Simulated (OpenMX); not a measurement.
CsH: single point with PBE

Crystal: CsH.

```
CELL_PARAMETERS angstrom
3.81841 0.00000 0.00000
0.00000 3.81841 0.00000
0.00000 0.00000 3.81841
ATOMIC_POSITIONS crystal
Cs 0.98351 0.99981 0.99523
H 0.50324 0.49346 0.50538
```

The cell comes from a database or a generator and needn't be the stable form of this composition.

The cell isn't the ideal one: atoms moved at random, drawn with an rms of 0.05 Å.

```json
{"Program": "OpenMX 3.8.5", "Task": "single point", "Functional": "PBE", "Potentials or basis": "OpenMX 2013 PBE set, Cs12.0-s3p2d2, H6.0-s2p1, grid cutoff 260 Ry", "k mesh": "7 × 7 × 7", "Occupations": "fermi-dirac, width 0.05 eV", "Spin": "no spin polarisation"}
```

The pressure is 1.0 GPa and the largest force is 0.042 eV/Å. The band gap on the k mesh is 3.00 eV, indirect (least direct gap 3.06 eV) and the mulliken charges are Cs +0.27; H -0.27 e.

Forces on the atoms (eV/Å):
```
Cs   0.035 -0.011  0.021
H   -0.035  0.011 -0.018
```

Levels at points of the mesh, in eV from the valence-band top:
| k point | band 3 | band 4 | band 5 | band 6 | band 7 | band 8 |
| --- | --- | --- | --- | --- | --- | --- |
| (0.00, 0.00, 0.00) | -7.77 | -7.77 | -1.70 | 3.49 | 3.50 | 8.19 |

It took 7.8 min on 1 thread of Intel(R) Xeon(R) Platinum 8259CL CPU @ 2.50GHz (Skylake/Cascade Lake), with other jobs on the host, peak memory 1.2 GiB.

Caveat: Mulliken charges move with the basis; spin-orbit coupling is left out, which moves the levels of the heavy elements; an odd mesh through Γ misses points on the zone boundary, where band edges often lie; the basis of atomic orbitals isn't converged, which shifts pressures, moduli and gaps.
